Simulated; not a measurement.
Here is a calculation.

Contents of input.yaml:

```yaml
crystal:
  lattice:
    - [-2.7156, 2.7156, 6.05325]
    - [2.7156, -2.7156, 6.05325]
    - [2.7156, 2.7156, -6.05325]
  atoms:
    - { symbol: Pb, position: [0.0, 0.0, 0.0] }
    - { symbol: Pb, position: [0.75, 0.25, 0.5] }
    - { symbol: Mo, position: [0.5, 0.5, 0.0] }
    - { symbol: Mo, position: [0.25, 0.75, 0.5] }
    - { symbol: O, position: [0.5663, 0.9677, 0.8718] }
    - { symbol: O, position: [0.4445, 0.8163, 0.0986] }
    - { symbol: O, position: [0.0959, 0.6945, 0.1282] }
    - { symbol: O, position: [0.7177, 0.3459, 0.9014] }
    - { symbol: O, position: [0.1837, 0.2823, 0.6282] }
    - { symbol: O, position: [0.3055, 0.4337, 0.4014] }
    - { symbol: O, position: [0.6541, 0.5555, 0.3718] }
    - { symbol: O, position: [0.0323, 0.9041, 0.5986] }
hamiltonian:
  xc: pbesol
  pseudopotentials: { kind: paw }
kpoints:
  mp_grid: { grid: [7, 7, 7] }
scf:
  occupations: { method: fermi_dirac, width: 0.05 }
output:
  forces: true
  stress: true
  eigenvalues: true
relax:
  f_tol: 0.01
  max_steps: 40
  cell: { stress_tol: 0.05 }
```

Potentials or basis: built-in PAW.

Run with:

```sh
$ dft run input.yaml --threads 4 --pin off --max-ram 11264MiB --backend cpu --events-out ev --progress --plain --runs-dir out
```

Q: Predict the band gap on the k mesh.

A: 2.61 eV, indirect (least direct gap 2.75 eV).

Q: What does it give for the relaxed volume?

A: 14.71 Å³/atom.

Q: Estimate the relaxed cell.

A: a = 7.118 Å, b = 7.118 Å, c = 7.118 Å, α = 135.18°, β = 135.18°, γ = 65.25°.

The path:
```csv
step,energy change (eV),largest force (eV/Å),volume (Å³)
1,0.0000,0.1884,178.56
2,-0.0180,0.0118,174.81
3,-0.0162,0.0101,176.81
4,-0.0165,0.0014,176.73
5,-0.0106,0.0016,176.73
6,-0.0112,0.0042,176.57
7,-0.0107,0.0041,176.57
```

Caveat: odd divisions of the mesh miss points on the zone boundary, where band edges often lie, so the gap on the mesh can be too wide; the plane-wave basis is chosen anew once the cell has moved, so the energies of steps on either side of that aren't comparable; the pressure holds a Pulay correction of +0.6 GPa for the finite cutoff; spin-orbit coupling is left out, which as a rule narrows the gap of such compounds by several tenths of an eV; the PAW data sets come from PBE, with cores solved anew for the run's functional, which leaves a small shift of forces and pressure. A k mesh can miss the band edges.

Cost: the PBEsol cell relaxation behind this (12 atoms in its input) took 77 s of wall time on 4 threads of Arm Neoverse V2, with a peak memory of 0.89 GiB. The host was shared with other jobs. The program was a development build.
